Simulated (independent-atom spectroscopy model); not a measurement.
NdSi₂Ru₂: microprobe k-ratios

Material: NdSi₂Ru₂, density 7.864 g/cm³ (from a cell in the Crystallography Open Database). k-ratios are calculated against notional pure-element standards by Monte Carlo with 8000 tracks; absorption is included, secondary fluorescence is not, and H to Be give no line.

Beam 25 keV at normal incidence, take-off angle 40°.

| line | mass share (%) | k-ratio | k / mass fraction | escaping fraction | mean depth (nm) |
| --- | --- | --- | --- | --- | --- |
| Nd Lα | 35.8 | 0.311 | 0.87 | 0.81 | 460 |
| Si Kα | 14.0 | 0.0700 | 0.50 | 0.34 | 530 |
| Ru Lα | 50.2 | 0.388 | 0.77 | 0.56 | 510 |

Run: 4.3 s of CPU time on 1 thread of Intel(R) Xeon(R) Processor @ 2.60GHz (shared host), peak memory 0.87 GiB. The time includes the standards where they had not yet been cached.
